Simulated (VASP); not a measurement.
# Li₂O: restarted molecular dynamics, 2 variants

Li₂O, Fm-3m (no. 225), 12 atoms in the cell. PBE, molecular dynamics; PAW potentials O, Li (PBE set).

| Restart from | Temperature at the end (K) | The same without a restart (K) | Potential energy at the end (eV/atom) | The same without a restart (eV/atom) | Electronic steps in the first step after the restart | Time (s) |
|---|---|---|---|---|---|---|
| CONTCAR with velocities, WAVECAR read | 1043.0 | 1043.0 | -4.61035 | -4.61035 | 4 | 95 |
| CONTCAR with velocities, no WAVECAR | 1043.0 | 1043.0 | -4.61035 | -4.61035 | 14 | 100 |

Limits: 60 fs of 12 atoms are too short for converged averages; the cell is only 4.7 Å across, so each atom moves in step with near copies of itself.

## Input of the first row

INCAR.step1:
```
ALGO = Normal
EDIFF = 1E-6
ENCUT = 400
GGA = PE
IBRION = 0
ISIF = 2
ISMEAR = 0
ISYM = 0
KPAR = 2
LASPH = T
LCHARG = F
LREAL = Auto
LWAVE = T
MDALGO = 4
NELM = 60
NELMIN = 4
NHC_NCHAINS = 3
NHC_PERIOD = 30
NSW = 30
POTIM = 1.0
PREC = Normal
RANDOM_SEED = 240720 0 0
SIGMA = 0.05
TEBEG = 1600
```

INCAR.step2, as INCAR.step1 but for:
```
- LWAVE = T
+ LWAVE = F
```

KPOINTS:
```
k-points
0
Monkhorst-Pack
  2 2 2
```

POSCAR.step1:
```
Li2O
1.0
    4.6537087638      0.0000000000      0.0000000000
    0.0000000000      4.6537087638      0.0000000000
    0.0000000000      0.0000000000      4.6537087638
O Li
4 8
Direct
    0.0000000000      0.0000000000      0.0000000000
    0.0000000000      0.5000000000      0.5000000000
    0.5000000000      0.0000000000      0.5000000000
    0.5000000000      0.5000000000      0.0000000000
    0.2500000000      0.7500000000      0.7500000000
    0.2500000000      0.2500000000      0.7500000000
    0.2500000000      0.2500000000      0.2500000000
    0.2500000000      0.7500000000      0.2500000000
    0.7500000000      0.7500000000      0.2500000000
    0.7500000000      0.2500000000      0.2500000000
    0.7500000000      0.2500000000      0.7500000000
    0.7500000000      0.7500000000      0.7500000000
```

Commands (each step's output is kept before the next begins):
```
cat potpaw_PBE.64/O/POTCAR potpaw_PBE.64/Li/POTCAR > POTCAR
cp INCAR.step1 INCAR
cp POSCAR.step1 POSCAR
mpirun -np 2 vasp_std > vasp.out
cp CONTCAR POSCAR
cp INCAR.step2 INCAR
mpirun -np 2 vasp_std > vasp.out
```

Changes of the last row against the first:
```
(step 1)
- LWAVE = True
+ LWAVE = False
```

VASP 6.6.1 took 95 s on 2 cores (AMD EPYC 7R13 (Zen 3)), a shared host.
